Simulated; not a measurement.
**Li$_{2}$CN$_{2}$ (I4/mmm)**

Level of theory: DFT PBE, scalar-relativistic, plane waves, PAW.

Cutoff 420 eV; k points 10×10×10 on the computed 5-atom cell (Γ-centred); Gaussian smearing, width 0.02 eV; no spin polarisation.

The structure is relaxed at this level of theory with its symmetry kept. Whether it is the stable form of this composition wasn't checked.

```
Li C N
1.0
    -1.85264    1.85264    4.35979
     1.85264   -1.85264    4.35979
     1.85264    1.85264   -4.35979
Li C N
2 1 2
Direct
  0.75000 0.25000 0.50000
  0.25000 0.75000 0.50000
  0.00000 0.00000 0.00000
  0.14179 0.14179 0.00000
  0.85821 0.85821 0.00000
```

Formation energy from the elements' standard states (uncorrected)?

-0.678 eV/atom.

Kohn–Sham band gap?

3.75 eV.

Löwdin character of the top 1 eV of the valence band?

N 2p 95 %.

Cost: 1 run of about 1.6 core-minutes, on Arm Neoverse V1 (shared hosts).